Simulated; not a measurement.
**How much do the gradients of Cu2O with Na replacing Cu depend on the method?**

Cell: a supercell of Cu2O (cuprite type, Pn-3m) built from a structure deposited in the COD, with the ions relaxed around the defect (PBE).

```cif
data_NaCu31O16
_symmetry_space_group_name_H-M 'R-3m:H'
_symmetry_Int_Tables_number 166
_cell_length_a 12.0491
_cell_length_b 12.0491
_cell_length_c 14.7571
_cell_angle_alpha 90.000
_cell_angle_beta 90.000
_cell_angle_gamma 120.000
loop_
_atom_site_label
_atom_site_type_symbol
_atom_site_symmetry_multiplicity
_atom_site_Wyckoff_symbol
_atom_site_fract_x
_atom_site_fract_y
_atom_site_fract_z
Na Na 3 a 0.0000 0.0000 0.0000
Cu2 Cu 9 d 0.8333 0.6667 0.1667
Cu4 Cu 9 e 0.6667 0.8333 0.3333
Cu8 Cu 3 b 0.0000 0.0000 0.5000
Cu9 Cu 18 h 0.8344 0.9172 0.1782
Cu10 Cu 18 f 0.6667 0.5911 0.3333
Cu13 Cu 18 h 0.1679 0.0839 0.3353
Cu14 Cu 18 g 0.0000 0.7505 0.5000
O33 O 6 c 0.0000 0.0000 0.8585
O34 O 18 h 0.8340 0.6680 0.0412
O36 O 18 h 0.6641 0.8320 0.2088
O40 O 6 c 0.0000 0.0000 0.3758
```

One atom of each set is listed; the run and its k-mesh use a cell of 48 atoms with edges of 8.52, 8.52, 8.52 Å.

First run. All values are calculated (DFT, PBE, plane waves and PAW, scalar-relativistic, 420 eV cutoff, Γ-centred 2×2×2 k-points, Fermi–Dirac smearing 0.01 eV), not measured.

| site | V_zz (10²¹ V/m²) | η |
| --- | --- | --- |
| Na | -4.56 | 0.00 |
| Cu2 | -5.50 | 0.19 |
| Cu4 | -5.58 | 0.11 |
| Cu8 | -5.72 | 0.00 |
| Cu9 | -6.09 | 0.08 |
| Cu10 | -5.32 | 0.23 |
| Cu13 | -5.48 | 0.18 |
| Cu14 | -5.71 | 0.02 |
| O33 | -6.02 | 0.00 |
| O34 | -0.70 | 0.92 |
| O36 | -0.70 | 0.53 |
| O40 | -0.55 | 0.00 |

Second run. The same atoms and settings, except that the functional is r2SCAN and the cutoff is 500 eV.

(1) Given the first result, estimate the second.

Results:

(1) 

```csv
site,V_zz,η,change of V_zz
Na,-4.81,0.00,-0.25
Cu2,-8.02,0.14,-2.52
Cu4,-8.09,0.08,-2.51
Cu8,-8.30,0.00,-2.58
Cu9,-8.65,0.06,-2.56
Cu10,-7.88,0.17,-2.56
Cu13,-7.95,0.13,-2.47
Cu14,-8.24,0.01,-2.53
O33,-6.03,0.00,-0.01
O34,-0.69,0.94,+0.01
O36,-0.70,0.54,0.00
O40,-0.57,0.00,-0.02
```

The largest change of V_zz is on Cu8, from -5.72 to -8.30. In per cent, |V_zz| changes by +5 on Na, +42 to +48 on Cu, -1 to +3 on O (all sites that start above 0.5).

The defect repeats with the cell of 48 atoms, so it feels its images: sites between two images don't show the values beside a lone defect, and zeros or small values of η there can come from the images' arrangement. Cu carries a gradient in the pure host already, so the values there aren't the defect's effect alone. The relaxation keeps the site symmetry -3m of the start, so the impurity can't leave its site, and an angle of 180° at it is imposed, not found; a start off the site could end lower. Semilocal functionals underestimate gradients at Cu(I) with two or three neighbours, in Cu₂O by a fifth to nearly a half.
For the first run: With a gap of 0.6 eV on this mesh, small gradients can still move by 0.1 × 10²¹ V/m² or more as the k-mesh gets denser.
For the second run: With a gap of 0.8 eV on this mesh, small gradients can still move by 0.1 × 10²¹ V/m² or more as the k-mesh gets denser.

Of two timed runs behind this (inputs of 48 atoms), the shorter took 46 s of wall time and the longer 3.2 min, on 4 threads of Arm Neoverse V2 or Intel Xeon 6975P-C (Granite Rapids). Launch command: `dft run input.yaml --threads 4 --pin off --max-ram 8192MiB --backend cpu --events-out ev --progress --plain --runs-dir out`. The machines were shared, and the program was a development build.
